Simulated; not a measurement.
Runs of the program on ScF3. It takes space group Pm-3m (No. 221, cubic). Conventional cell: a = 4.012 Å, b = 4.012 Å, c = 4.012 Å, α = 90.00°, β = 90.00°, γ = 90.00°. Sc (site symmetry m-3m) has 6 F at 2.01 Å as nearest neighbours. F (site symmetry 4/mmm) is surrounded by 2 Sc at 2.01 Å.

| task | level | U | cell | hubbard projectors | double counting | gap on the mesh (eV) | pressure (GPa) | relaxed volume (Å³/atom) |
| --- | --- | --- | --- | --- | --- | --- | --- | --- |
| relaxation of cell and atoms | r2SCAN+D3(BJ)-ATM | - | relaxed | - | - | 7.04 | 0.0 | 16.30 |
| relaxation of cell and atoms | r2SCAN | - | relaxed | - | - | 7.01 | 0.0 | (b) |
| relaxation of cell and atoms | r2SCAN+rVV10 | - | relaxed | - | - | 7.05 | 0.0 | 16.27 |
| relaxation of cell and atoms | r2SCAN+D3(BJ) | - | relaxed | - | - | 7.04 | 0.0 | (a) |
| projected density of states | r2SCAN+U | Sc d U = 5 eV | as given | ortho-atomic (the default) | fll (the default) | 8.42 | 5.4 | - |
| projected density of states | r2SCAN+U | Sc d U = 4 eV | as given | ortho-atomic (the default) | fll (the default) | 8.13 | 4.5 | - |
| relaxation of cell and atoms | r2SCAN+D4 | - | relaxed | - | - | 7.04 | 0.0 | 16.30 |
| projected density of states | r2SCAN+U | Sc d U = 2 eV | as given | ortho-atomic (the default) | fll (the default) | 7.59 | 2.9 | - |

Alike in all rows: potentials or basis built-in PAW; no spin polarisation; k mesh 7 × 7 × 7; cutoff (eV) 500; smearing fermi-dirac 0.05 eV.

Fill in the values left out.

(a) 16.29; (b) 16.37.

Caveats: odd divisions of the mesh miss points on the zone boundary, where band edges often lie, so the gap on the mesh can be too wide; the PAW data sets come from PBE, with cores solved anew for the run's functional, which leaves a small shift of forces and pressure; the plane-wave basis is chosen anew once the cell has moved, so the energies of steps on either side of that aren't comparable (some runs); the density of states is complete only up to the lowest level of the last band computed (some runs); the dispersion damping was fitted for another functional or another form of the correction (some runs).

A k mesh can miss the band edges.

Run times: 8 timed runs behind this (inputs of 4 atoms) took 6.2 to 15 s of wall time each (median 8.2 s), on 2 threads of Arm Neoverse V1. Of these: r2SCAN+D3(BJ) cell relaxation, 8.1 s; r2SCAN cell relaxation, 8.2 s; r2SCAN+D4 cell relaxation, 8.7 s. Launch command: `dft run input.yaml --threads 2 --pin off --max-ram 5632MiB --backend cpu --events-out ev --progress --plain --runs-dir out`. The times give a sense of scale, and aren't a controlled comparison. The hosts were shared with other jobs. The program was a development build.
